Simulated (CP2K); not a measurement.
# C (Fd-3m) in CP2K: a series of runs

The runs below take C through single point, equation of state, with LDA.

Everything below comes from runs of CP2K 2026.2. Logs are shortened: lines on timing, memory, paths and dates and some standing lists are left out, and cuts for length are marked.

**Measured values to compare with.**

From “Equation of state of cubic boron nitride at high pressures and temperatures”, 2007, arxiv:cond-mat/0702656, for a bulk crystal of C: bulk modulus 444.8 ± 0.8 GPa.

How close the calculation comes is told below.

## (1) The structure

Symmetry: Fd-3m, No. 227, cubic system. Conventional cell: a = 3.567 Å, b = 3.567 Å, c = 3.567 Å, α = 90.00°, β = 90.00°, γ = 90.00°. C (site symmetry -43m) has 4 C at 1.54 Å as nearest neighbours.

This isn't the form of C at room conditions, which is graphite.

## (2) Single point, LDA, 5.67 Å³/atom

File c_eos.inp:

```
&GLOBAL
  PROJECT c_eos
  RUN_TYPE ENERGY_FORCE
  PRINT_LEVEL LOW
&END GLOBAL
&FORCE_EVAL
  METHOD QS
  STRESS_TENSOR ANALYTICAL
  &DFT
    BASIS_SET_FILE_NAME BASIS_MOLOPT_UZH
    POTENTIAL_FILE_NAME GTH_POTENTIALS
    &MGRID
      CUTOFF 450
      REL_CUTOFF 60
      NGRIDS 4
    &END MGRID
    &QS
      METHOD GPW
      EPS_DEFAULT 1.0E-9
    &END QS
    &KPOINTS
      SCHEME MONKHORST-PACK 13 13 13
      GAMMA_CENTERED T
      SYMMETRY T
      SYMMETRY_BACKEND SPGLIB
    &END KPOINTS
    &SCF
      SCF_GUESS ATOMIC
      EPS_SCF 1.0E-6
      MAX_SCF 100
      ADDED_MOS 10
      CHOLESKY OFF
      EPS_EIGVAL 1.0E-7
      &DIAGONALIZATION ON
        ALGORITHM STANDARD
      &END DIAGONALIZATION
      &MIXING ON
        METHOD BROYDEN_MIXING
        ALPHA 0.4
        BETA 1.5
        NBUFFER 8
      &END MIXING
      &SMEAR ON
        METHOD FERMI_DIRAC
        ELECTRONIC_TEMPERATURE [K] 1160.452
      &END SMEAR
    &END SCF
    &XC
      &XC_FUNCTIONAL
        &LDA_X
        &END LDA_X
        &LDA_C_PW
        &END LDA_C_PW
      &END XC_FUNCTIONAL
    &END XC
    &PRINT
      &KPOINTS ON
      &END KPOINTS
      &MULLIKEN ON
      &END MULLIKEN
      &MO ON
        ENERGIES T
        OCCUPATION_NUMBERS T
        &EACH
          QS_SCF 0
        &END EACH
        ADD_LAST NUMERIC
      &END MO
    &END PRINT
  &END DFT
  &SUBSYS
    &CELL
      ABC 2.5220660407 2.5220660408 2.5220660407
      ALPHA_BETA_GAMMA 59.9999999986 59.9999999991 59.9999999994
      PERIODIC XYZ
    &END CELL
    &COORD
      SCALED
      C   0.7500000000 0.7500000000 0.7500000000
      C   0.5000000000 0.5000000000 0.5000000000
    &END COORD
    &KIND C
      BASIS_SET TZVP-MOLOPT-PBE-GTH-q4
      POTENTIAL GTH-PADE-q4
    &END KIND
    &PRINT
      &ATOMIC_COORDINATES ON
      &END ATOMIC_COORDINATES
      &CELL ON
      &END CELL
    &END PRINT
  &END SUBSYS
  &PRINT
    &FORCES ON
    &END FORCES
    &STRESS_TENSOR ON
    &END STRESS_TENSOR
  &END PRINT
&END FORCE_EVAL
```

Potentials or basis: GTH_POTENTIALS C GTH-PADE-q4; TZVP-MOLOPT-PBE-GTH basis.

Command:

```
$ OMP_NUM_THREADS=2 cp2k.psmp -i c_eos.inp -o c_eos.out
```

c_eos.out:

```text

 CP2K| version string:                                       CP2K version 2026.2
 CP2K| Input file name                                                 c_eos.inp

 GLOBAL| Force Environment number                                              1
 GLOBAL| Basis set file name                                    BASIS_MOLOPT_UZH
 GLOBAL| Potential file name                                      GTH_POTENTIALS
 GLOBAL| MM Potential file name                                     MM_POTENTIAL
 GLOBAL| Coordinate file name                                      __STD_INPUT__
 GLOBAL| Method name                                                        CP2K
 GLOBAL| Project name                                                      c_eos
 GLOBAL| Run type                                                   ENERGY_FORCE
 GLOBAL| FFT library                                                       FFTW3
[... 5 lines left out ...]
 GLOBAL| Global print level                                                  LOW
 GLOBAL| Total number of message passing processes                             1
 GLOBAL| Number of threads for this process                                    2
 GLOBAL| CPU model name           Intel(R) Xeon(R) Platinum 8259CL CPU @ 2.50GHz

 CELL| Volume [angstrom^3]:                                            11.343690
 CELL| Vector a [angstrom]:       2.522     0.000     0.000   |a| =     2.522066
 CELL| Vector b [angstrom]:       1.261     2.184     0.000   |b| =     2.522066
 CELL| Vector c [angstrom]:       1.261     0.728     2.059   |c| =     2.522066
 CELL| Angle (b,c), alpha [degree]:                                    60.000000
 CELL| Angle (a,c), beta  [degree]:                                    60.000000
 CELL| Angle (a,b), gamma [degree]:                                    60.000000
 CELL| Numerically orthorhombic:                                              NO
 CELL| Periodicity                                                           XYZ

 CELL_REF| Volume [angstrom^3]:                                        11.343690
 CELL_REF| Vector a [angstrom     2.522     0.000     0.000   |a| =     2.522066
 CELL_REF| Vector b [angstrom     1.261     2.184     0.000   |b| =     2.522066
 CELL_REF| Vector c [angstrom     1.261     0.728     2.059   |c| =     2.522066
 CELL_REF| Angle (b,c), alpha [degree]:                                60.000000
 CELL_REF| Angle (a,c), beta  [degree]:                                60.000000
 CELL_REF| Angle (a,b), gamma [degree]:                                60.000000
 CELL_REF| Numerically orthorhombic:                                          NO
 CELL_REF| Periodicity                                                       XYZ
[... 9 lines left out ...]
 TOTAL NUMBERS AND MAXIMUM NUMBERS

  Total number of            - Atomic kinds:                                   1
                             - Atoms:                                          2
                             - Shell sets:                                     2
                             - Shells:                                        14
                             - Primitive Cartesian functions:                 10
                             - Cartesian basis functions:                     36
[... 121 lines left out ...]

  Overlap energy of the core charge distribution:               0.00000007225428
  Self energy of the core charge distribution:                -25.87799699471219
  Core Hamiltonian energy:                                      8.31134779553935
  Hartree energy:                                               9.67857642523852
  Exchange-correlation energy:                                 -3.53324377358224
  Electronic entropic energy:                                  -0.00000000000030
  Fermi energy:                                                 0.48014781706134

  Total energy:                                               -11.42131647526259
  Total energy (extrapolated to T->0):                        -11.42131647526244

 MO| EIGENVALUES AND OCCUPATION NUMBERS FOR K POINT 1
 MO|
 MO|  Index      Eigenvalue [a.u.]        Eigenvalue [eV]             Occupation
 MO|      1              -0.181531              -4.939720               2.000000
 MO|      2              -0.073276              -1.993930               2.000000
 MO|      3               0.300330               8.172394               2.000000
 MO|      4               0.300330               8.172395               2.000000
 MO|      5               0.724721              19.720658               0.000000
 MO|      6               0.724721              19.720663               0.000000
 MO|      7               0.742078              20.192976               0.000000
 MO|      8               1.015590              27.635610               0.000000
 MO|      9               1.209048              32.899876               0.000000
 MO|     10               1.428610              38.874444               0.000000
 MO|     11               1.622541              44.151586               0.000000
 MO|     12               1.622542              44.151607               0.000000
 MO|     13               2.040625              55.528224               0.000000
[... 263 lines left out ...]
 MO|      4               0.305103               8.302287               2.000000
 MO|      5               0.726228              19.761676               0.000000
 MO|      6               0.728638              19.827238               0.000000
 MO|      7               0.758811              20.648296               0.000000
 MO|      8               0.999300              27.192324               0.000000
 MO|      9               1.192826              32.458458               0.000000
 MO|     10               1.429952              38.910971               0.000000
 MO|     11               1.511726              41.136154               0.000000
 MO|     12               1.676959              45.632370               0.000000
 MO|     13               2.082948              56.679910               0.000000
 MO|     14               2.154267              58.620575               0.000000
 MO| Sum:                                                               8.000000
 MO| E(Fermi):            0.480148 a.u.         13.065487 eV
 MO| Band gap:            0.421125 a.u.         11.459389 eV

 [... the levels of further k-points ...]

 !-----------------------------------------------------------------------------!
                     Mulliken Population Analysis

 #  Atom  Element  Kind  Atomic population                           Net charge
       1     C        1          4.000000                              0.000000
       2     C        1          4.000000                              0.000000
 # Total charge                              8.000000                  0.000000

 !-----------------------------------------------------------------------------!

 ENERGY| Total FORCE_EVAL ( QS ) energy [hartree]            -11.421316411474084

 FORCES| Atomic forces [hartree/bohr]
 FORCES|   Atom     x               y               z               |f|
 FORCES|      1  1.00351504E-08 -1.09143531E-08  2.16380215E-09   1.49836373E-08
 FORCES|      2 -1.00351561E-08  1.09143521E-08 -2.16380410E-09   1.49836407E-08
 FORCES| Sum    -5.75492946E-15 -1.03920365E-15 -1.94956048E-15
 FORCES| Total atomic force                                       6.16440941E-15

 STRESS| Analytical stress tensor [bar]
 STRESS|                        x                   y                   z
 STRESS|      x       -1.11310675078E+05   6.34124094454E-02   1.18103954416E-02
 STRESS|      y        6.34124094454E-02  -1.11309672864E+05   2.93513173040E-01
 STRESS|      z        1.18103954416E-02   2.93513173040E-01  -1.11309822473E+05
 STRESS| 1/3 Trace                                            -1.11310056805E+05
 STRESS| Determinant                                          -1.37912367248E+15

 STRESS| Eigenvectors and eigenvalues of the analytical stress tensor [bar]
 STRESS|                        1                   2                   3
 STRESS| Eigenvalues  -1.11310679132E+05  -1.11310049178E+05  -1.11309442105E+05
 STRESS|      x           0.997821359030     -0.046808953343      0.046491476105
 STRESS|      y          -0.065403898159     -0.609426657652      0.790140164179
 STRESS|      z           0.008652489188      0.791459456214      0.611160423785
```

Run time: 84 s. Hardware: 2 threads of Intel Xeon Platinum 8259CL at 2.50GHz (Skylake/Cascade Lake), shared host; peak memory 0.25 GiB.

What came out:

```
Free energy            : -310.7898 eV
Pressure               : -11.1 GPa
Band gap on the k mesh : 4.53 eV, indirect (least direct gap 5.66 eV)
```

Caveat: an odd mesh through Γ misses points on the zone boundary, where band edges often lie; the basis of atomic orbitals isn't converged, which shifts pressures, moduli and gaps.

## (3) Single point, LDA, 5.56 Å³/atom (volume scaled by 0.98)

c_eos.inp, as its differences from that of step 2:

```diff
@@ -11,2 +11,3 @@
     POTENTIAL_FILE_NAME GTH_POTENTIALS
+    WFN_RESTART_FILE_NAME previous-RESTART.kp
     &MGRID
@@ -27,3 +28,3 @@
     &SCF
-      SCF_GUESS ATOMIC
+      SCF_GUESS RESTART
       EPS_SCF 1.0E-6
@@ -72,4 +73,4 @@
     &CELL
-      ABC 2.5220660407 2.5220660408 2.5220660407
-      ALPHA_BETA_GAMMA 59.9999999986 59.9999999991 59.9999999994
+      ABC 2.5051389130 2.5051389130 2.5051389130
+      ALPHA_BETA_GAMMA 59.9999999998 59.9999999999 60.0000000004
       PERIODIC XYZ
```

Potentials or basis: GTH_POTENTIALS C GTH-PADE-q4; TZVP-MOLOPT-PBE-GTH basis.

Command:

```
$ OMP_NUM_THREADS=2 cp2k.psmp -i c_eos.inp -o c_eos.out
```

It took 76 s on 2 threads of Intel Xeon Platinum 8259CL at 2.50GHz (Skylake/Cascade Lake), shared host; peak memory 0.25 GiB.

It converged, with:

```
Free energy            : -310.7995 eV
Pressure               : -2.3 GPa
Band gap on the k mesh : 4.58 eV, indirect (least direct gap 5.71 eV)
```

Caveat: an odd mesh through Γ misses points on the zone boundary, where band edges often lie; the basis of atomic orbitals isn't converged, which shifts pressures, moduli and gaps.

## (4) Single point, LDA, 5.79 Å³/atom (volume scaled by 1.02)

c_eos.inp, as its differences from that of step 3:

```diff
@@ -73,4 +73,4 @@
     &CELL
-      ABC 2.5051389130 2.5051389130 2.5051389130
-      ALPHA_BETA_GAMMA 59.9999999998 59.9999999999 60.0000000004
+      ABC 2.5387689516 2.5387689516 2.5387689516
+      ALPHA_BETA_GAMMA 59.9999999996 59.9999999995 59.9999999997
       PERIODIC XYZ
```

Command:

```
$ OMP_NUM_THREADS=2 cp2k.psmp -i c_eos.inp -o c_eos.out
```

It took 62 s on 2 threads of Intel Xeon Platinum 8259CL at 2.50GHz (Skylake/Cascade Lake), shared host; peak memory 0.25 GiB.

The run converged. Its results:

| Item | Value |
| --- | --- |
| Free energy | -310.7683 eV |
| Pressure | -19.2 GPa |
| Band gap on the k mesh | 4.48 eV, indirect (least direct gap 5.60 eV) |

Caveat: an odd mesh through Γ misses points on the zone boundary, where band edges often lie; the basis of atomic orbitals isn't converged, which shifts pressures, moduli and gaps.

## (5) Single point, LDA, 5.44 Å³/atom (volume scaled by 0.96)

c_eos.inp, as its differences from that of step 4:

```diff
@@ -73,4 +73,4 @@
     &CELL
-      ABC 2.5387689516 2.5387689516 2.5387689516
-      ALPHA_BETA_GAMMA 59.9999999996 59.9999999995 59.9999999997
+      ABC 2.4879798887 2.4879798888 2.4879798888
+      ALPHA_BETA_GAMMA 59.9999999991 59.9999999999 59.9999999999
       PERIODIC XYZ
```

Command:

```
$ OMP_NUM_THREADS=2 cp2k.psmp -i c_eos.inp -o c_eos.out
```

Run time: 87 s. Hardware: 2 threads of Intel Xeon Platinum 8259CL at 2.50GHz (Skylake/Cascade Lake), shared host; peak memory 0.25 GiB.

It converged, with:

```yaml
Free_energy: -310.7960 eV
Pressure: 7.4 GPa
Band_gap_on_the_k_mesh: 4.63 eV, indirect (least direct gap 5.77 eV)
```

Caveat: an odd mesh through Γ misses points on the zone boundary, where band edges often lie; the basis of atomic orbitals isn't converged, which shifts pressures, moduli and gaps.

## (6) Single point, LDA, 5.90 Å³/atom (volume scaled by 1.04)

c_eos.inp, as its differences from that of step 5:

```diff
@@ -73,4 +73,4 @@
     &CELL
-      ABC 2.4879798887 2.4879798888 2.4879798888
-      ALPHA_BETA_GAMMA 59.9999999991 59.9999999999 59.9999999999
+      ABC 2.5552549262 2.5552549263 2.5552549262
+      ALPHA_BETA_GAMMA 59.9999999988 59.9999999998 60.0000000007
       PERIODIC XYZ
```

Potentials or basis: GTH_POTENTIALS C GTH-PADE-q4; TZVP-MOLOPT-PBE-GTH basis.

Command:

```
$ OMP_NUM_THREADS=2 cp2k.psmp -i c_eos.inp -o c_eos.out
```

Wall time 71 s (2 threads of Intel Xeon Platinum 8259CL at 2.50GHz (Skylake/Cascade Lake), shared host); peak memory 0.25 GiB.

It converged, with:

| Property | Result |
| --- | --- |
| Free energy | -310.7359 eV |
| Pressure | -26.4 GPa |
| Band gap on the k mesh | 4.43 eV, indirect (least direct gap 5.55 eV) |

Caveat: an odd mesh through Γ misses points on the zone boundary, where band edges often lie; the basis of atomic orbitals isn't converged, which shifts pressures, moduli and gaps.

## (7) Single point, LDA, 5.33 Å³/atom (volume scaled by 0.94)

c_eos.inp, as its differences from that of step 6:

```diff
@@ -73,4 +73,4 @@
     &CELL
-      ABC 2.5552549262 2.5552549263 2.5552549262
-      ALPHA_BETA_GAMMA 59.9999999988 59.9999999998 60.0000000007
+      ABC 2.4705808587 2.4705808588 2.4705808588
+      ALPHA_BETA_GAMMA 59.9999999986 60.0000000001 59.9999999997
       PERIODIC XYZ
```

Command:

```
$ OMP_NUM_THREADS=2 cp2k.psmp -i c_eos.inp -o c_eos.out
```

Run time: 73 s. Hardware: 2 threads of Intel Xeon Platinum 8259CL at 2.50GHz (Skylake/Cascade Lake), shared host; peak memory 0.25 GiB.

The run converged. Its results:

* Free energy: -310.7781 eV
* Pressure: 18.1 GPa
* Band gap on the k mesh: 4.68 eV, indirect (least direct gap 5.83 eV)

Caveat: an odd mesh through Γ misses points on the zone boundary, where band edges often lie; the basis of atomic orbitals isn't converged, which shifts pressures, moduli and gaps.

## (8) Single point, LDA, 6.01 Å³/atom (volume scaled by 1.06)

c_eos.inp, as its differences from that of step 7:

```diff
@@ -73,4 +73,4 @@
     &CELL
-      ABC 2.4705808587 2.4705808588 2.4705808588
-      ALPHA_BETA_GAMMA 59.9999999986 60.0000000001 59.9999999997
+      ABC 2.5715308741 2.5715308741 2.5715308741
+      ALPHA_BETA_GAMMA 59.9999999988 59.9999999985 59.9999999992
       PERIODIC XYZ
```

Command:

```
$ OMP_NUM_THREADS=2 cp2k.psmp -i c_eos.inp -o c_eos.out
```

Wall time 62 s (2 threads of Intel Xeon Platinum 8259CL at 2.50GHz (Skylake/Cascade Lake), shared host); peak memory 0.25 GiB.

Results (log left out):

```
Free energy            : -310.6937 eV
Pressure               : -33.1 GPa
Band gap on the k mesh : 4.38 eV, indirect (least direct gap 5.50 eV)
```

Caveat: an odd mesh through Γ misses points on the zone boundary, where band edges often lie; the basis of atomic orbitals isn't converged, which shifts pressures, moduli and gaps.

## (9) Equation of state, LDA

Potentials or basis: GTH_POTENTIALS C GTH-PADE-q4; TZVP-MOLOPT-PBE-GTH basis.

No new run: the results of the series are fitted here.

Results:

* Equilibrium volume: 5.53 Å³/atom
* Bulk modulus: 462 GPa
* Pressure derivative of the bulk modulus: 3.7

Energy against volume, from the lowest point:
| volume (Å³/atom) | energy (meV/atom) |
| --- | --- |
| 5.332 | 10.70 |
| 5.445 | 1.75 |
| 5.558 | 0.00 |
| 5.672 | 4.82 |
| 5.785 | 15.58 |
| 5.899 | 31.78 |
| 6.012 | 52.88 |

Caveat: the basis of atomic orbitals isn't converged, which shifts pressures, moduli and gaps.

## (10) Comparison with measurements

Step 9. Against the measured bulk modulus of C, 444.8 GPa (quoted in “Equation of state of cubic boron nitride at high pressures and temperatures”, 2007, arxiv:cond-mat/0702656), the calculated 462 GPa is off by +3.8 %. 3 values of this kind are on record (442 to 444.8 GPa); this one was drawn at random among those near their median, those with a stated uncertainty first. The fit is for a static lattice scaled at fixed shape and fixed fractional positions.
